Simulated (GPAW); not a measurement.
SiC (Moissanite 3C):

```xyz
2
Lattice="0.0000 2.1790 2.1790 2.1790 0.0000 2.1790 2.1790 2.1790 0.0000" Properties=species:S:1:pos:R:3 pbc="T T T"
Si    0.0000    0.0000    0.0000
C     3.2685    3.2685    3.2685
```

Program: GPAW 26.7.0. Alike in all runs: task band structure; no spin polarisation; cell as given; k mesh 10 × 10 × 10; smearing fermi-dirac 0.05 eV.

Order these runs on this cell by their pressure, lowest first.
A. level LDA; potentials or basis JTH PAW 2.0, LDA, pw; cutoff (eV) 800; band points 100; data set C jth, Si jth
B. level revPBE; potentials or basis the program's PAW data sets (release 1.2.1) made for this functional, pw; cutoff (eV) 800; band points 80
C. level BLYP; potentials or basis PAW data sets generated in the run's folder for this functional, pw; cutoff (eV) 800; band points 60; eigensolver davidson
D. level PBE; potentials or basis SG15 ONCV 1.2, pw; cutoff (eV) 1100; band points 60
E. level r4SCAN; potentials or basis GPAW PAW data sets (gpaw-data 1.2.1), pw; cutoff (eV) 800; band points 60

A (-4.8 GPa), E (1.2 GPa), D (3.5 GPa), B (7.0 GPa), C (8.7 GPa).

Caveats: the PAW data sets were made with another functional, which shifts forces and pressure a little (some runs); the program truncates these outside data sets (some runs).

Not every run made on this cell is shown here.

Wall time of the runs with 2 atoms in the input: BLYP band structure, 26 s; PBE band structure, 29 s; revPBE band structure, 29 s; LDA band structure, 47 s; r4SCAN band structure, 86 s. They ran on one thread of various Arm Neoverse and Intel Xeon processors. Each time covers all that its run computed. The hosts were shared with other jobs, which can slow a run.
